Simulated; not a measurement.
**Several inputs for ZnH₂SO₅**

Cell: an entry of the Crystallography Open Database (COD), its atoms then relaxed with PBE in this cell.

Space group C2/c (No. 15); a = 6.9250, b = 7.5910, c = 7.5030 Å, β = 116.25°.

```csv
site,Wyckoff,site symmetry,x,y,z
Zn,4c,-1,0.2500,0.2500,0.0000
H,8f,1,0.0882,0.0364,0.7056
S,4e,2,0.5000,0.0942,0.7500
O9,8f,1,0.5129,0.2050,0.5932
O13,8f,1,0.6971,0.9790,0.8376
O17,4e,2,0.5000,0.6124,0.7500
```

One atom of each set is listed; the run and its k-mesh use a cell of 18 atoms with edges of 5.14, 5.14, 7.50 Å.

Reference run. Level of theory: DFT, PBE, plane waves and PAW, scalar-relativistic, 420 eV cutoff, Γ-centred 5×5×4 k-points, Fermi–Dirac smearing 0.02 eV.

It gives V_zz (10²¹ V/m²) O13 14.17 (η 0.33), H 2.98 (η 0.06), Zn 2.16 (η 0.94), among others. Each of these runs changes the input as listed (caps on SCF iterations aside):

A. scf.n_extra_bands: not typed → 16; scf.eigensolver.kind: not typed → davidson
B. basis.ecutwfc: not typed → 550 eV; scf.occupations.method: fermi_dirac → cold; scf.occupations.width: 0.02 → 0.1; kpoints.mp_grid.grid: [5, 5, 4] → [4, 4, 3]

Q: Which of these changes matter for the gradients?

A: 

```tsv
run	O13 V_zz (η)	H V_zz (η)	Zn V_zz (η)	largest change of a gradient tensor, all atoms	note
A	14.17 (0.33)	2.98 (0.06)	2.16 (0.94)	0.00	converged
B	14.19 (0.33)	2.94 (0.06)	2.17 (0.94)	0.04	converged; mesh coarser than the reference's
```

Run B moves them most, on H (V_zz from 2.98 to 2.94).

Run B changes basis.ecutwfc, kpoints.mp_grid.grid together, so the table can't tell their shares apart.

On the reference run: The lattice is static: at room temperature water may turn and average the couplings of its hydrogen. The entry's hydrogen positions were far off; the other atoms hardly move on relaxation.

Cost: 3 timed runs behind this (inputs of 18 atoms) needed 31 s to 3.8 min of wall time each, on one thread of Arm Neoverse V1. Launch command: `dft run input.yaml --threads 1 --pin off --max-ram 3072MiB --backend cpu --events-out ev --progress --plain --runs-dir out`. The hosts were shared with other jobs. The program was a development build.
